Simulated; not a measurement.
LaF₃: a bulk modulus from differences

It was relaxed at this level from a cell as deposited in COD.

Method: DFT PBE, scalar-relativistic, plane waves, PAW. Cutoff 420 eV, Γ-centred 6×6×4 mesh (8-atom cell), Gaussian smearing of 0.02 eV, no spin polarisation.

```cif
data_structure
_symmetry_space_group_name_H-M 'P6_3/mmc'
_symmetry_Int_Tables_number 194
_cell_length_a 4.1985
_cell_length_b 4.1985
_cell_length_c 7.3848
_cell_angle_alpha 90.000
_cell_angle_beta 90.000
_cell_angle_gamma 120.000
_cell_volume 112.74
loop_
_atom_site_label
_atom_site_type_symbol
_atom_site_symmetry_multiplicity
_atom_site_Wyckoff_symbol
_atom_site_fract_x
_atom_site_fract_y
_atom_site_fract_z
_atom_site_occupancy
La1 La 2 c 0.33333 0.66667 0.25000 1
F1 F 2 b 0.00000 0.00000 0.25000 1
F2 F 4 f 0.33333 0.66667 0.57845 1
```

The cell was set to several volumes, with shape and atoms relaxed at each where symmetry leaves them free. Pressure is positive in compression, and energies count from the lowest row.

```csv
row,V (Å³/atom),P (GPa),ΔE (meV/atom),gap on mesh (eV)
1,12.401,18.49,86.3,6.41
2,12.824,?,?,?
3,13.247,7.65,19.0,6.10
4,13.669,3.49,4.4,5.95
5,14.092,-0.02,0.0,5.81
6,14.515,-2.95,4.0,5.66
7,14.938,-5.40,15.2,5.53
8,15.501,-8.00,38.9,5.36
```

Task: Find B = −V·ΔP/ΔV from rows 4 and 6 and from rows 1 and 3, and from the two its slope B′ and its value B0 at zero pressure.

Result: Rows 4 and 6 give −(13.669 + 14.515)/2 × (-2.95 − (3.49))/(14.515 − 13.669) = 107.3 GPa at a mean pressure of 0.27 GPa. Rows 1 and 3 give −(12.401 + 13.247)/2 × (7.65 − (18.49))/(13.247 − 12.401) = 164.3 GPa at a mean pressure of 13.07 GPa. So B′ = (164.3 − 107.3)/(13.07 − (0.27)) = 4.45 and B0 = 107.3 − 4.45 × (0.27) = 106.1 GPa. A third-order Birch–Murnaghan fit to all the energies gives B0 = 106.4 GPa and B′ = 4.8.

Task: Estimate the pressure and energy of row 2.

Result: From row 5, V0 = 14.092 × (1 + (-0.02)/106.1) = 14.089 Å³/atom. Murnaghan's form P = (B0/B′)·[(V0/V)^B′ − 1] gives (106.1/4.45) × [(14.089/12.824)^4.45 − 1] = 12.40 GPa; the computed pressure is 12.60 GPa, so the estimate is off by -0.20 GPa. The work of compression from row 3, with the mean of the two pressures, gives ΔE = 19.0 + (12.40 + 7.65)/2 × (13.247 − 12.824)/160.2 × 1000 = 45.5 meV/atom (1 eV/Å³ = 160.2 GPa); the computed value is 45.5 meV/atom.

Task: Fit the gap against pressure through the other rows and estimate it at the computed pressure of row 2.

Result: Over the 7 rows the mean pressure is 1.8943 GPa and the mean gap is 5.831 eV. The sums of products of deviations are S_xx = 489.3 and S_xy = 19.07, so the slope is 19.07/489.3 = 0.03897 (r = 0.99, rms misfit 0.05 eV). At 12.60 GPa the line gives 5.831 + (0.03897) × (12.60 − 1.8943) = 6.25 eV. The computed value is 6.26 eV, so the line is off by -0.01 eV, no more than the largest miss among the fitted rows (0.09 eV).

Kohn–Sham gaps at this level usually fall short of measured ones. All volumes keep the k mesh of the relaxed cell. A later test with randomly moved atoms came back to the same energy, though modes that don't fit the test's cell weren't probed.

Wall times with 8 atoms in the input, where recorded: PBE cell relaxation, 8.6 s; PBE fixed-volume relaxation (7 runs), 10 to 16 s each. They ran on one thread of Intel Xeon 6975P-C (Granite Rapids). Launch command: `dft run input.yaml --threads 1 --pin off --max-ram 2560MiB --backend cpu --events-out ev --progress --plain --runs-dir out`. The times give a sense of scale, and aren't a controlled comparison. The hosts were shared, so the times are rough. The program was a development build.
